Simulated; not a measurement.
Relaxing YAl3

The calculation used DFT PBE, scalar-relativistic, plane waves, PAW. (420 eV cutoff, 10×10×10 k-mesh, Gaussian smearing of 0.10 eV, no spin polarisation)

What was changed in YMg3: Mg → Al on all its sites, cell and atoms relaxed.

Command:

```bash
dft run input.yaml --threads 1 --pin off --max-ram 2560MiB --backend cpu --events-out ev --progress --plain --runs-dir out
```

Input:

```yaml
crystal:
  lattice:
    - [0.0, 3.4140996418, 3.4140996418]
    - [3.4140996418, 0.0, 3.4140996418]
    - [3.4140996418, 3.4140996418, 0.0]
  atoms:
    - { symbol: "Y", position: [0.0, 0.0, 0.0] }
    - { symbol: Al, position: [0.25, 0.25, 0.25] }
    - { symbol: Al, position: [0.5, 0.5, 0.5] }
    - { symbol: Al, position: [0.75, 0.75, 0.75] }
basis:
  ecutwfc: 420
kpoints:
  mp_grid: { grid: [10, 10, 10] }
hamiltonian:
  xc: pbe
scf:
  occupations: { method: gaussian, width: 0.1 }
output:
  forces: true
  stress: true
  eigenvalues: true
relax:
  adjacent_minimum: "off"
  f_tol: 0.01
  max_steps: 60
  cell: { stress_tol: 0.1 }
```

F is the free energy. Steps run on the plane waves of an earlier cell, but the last one, and at times one on the way, on a freshly chosen basis, so a repeated geometry can differ a little in energy.

Steps:

```tsv
step	F − F(1) (eV)	largest force component (eV/Å)	V (Å³/atom)	P (GPa)
1	0.0000	0.000	19.898	0.55
2	-0.0007	0.000	20.156	-0.24
3	-0.0010	0.000	20.077	0.00
4	-0.0012	0.000	20.077	0.00
```

Relaxed structure:

```
CELL_PARAMETERS angstrom
0.00000 3.42431 3.42431
3.42431 0.00000 3.42431
3.42431 3.42431 0.00000
ATOMIC_POSITIONS crystal
Y 0.00000 0.00000 0.00000
Al 0.25000 0.25000 0.25000
Al 0.50000 0.50000 0.50000
Al 0.75000 0.75000 0.75000
```

It takes space group Fm-3m (No. 225, cubic). Conventional cell: a = 6.849 Å, b = 6.849 Å, c = 6.849 Å, α = 90.00°, β = 90.00°, γ = 90.00°. Around Y (site symmetry m-3m) lie 8 Al at 2.97 Å. Al (site symmetry -43m) has 4 Y at 2.97 Å and 4 Al at 2.97 Å as nearest neighbours. Around Al (site symmetry m-3m) lie 8 Al at 2.97 Å.

The run converged. The run took 16 s on 1 thread of Arm Neoverse V1, with other jobs on the host, peak memory 0.38 GiB.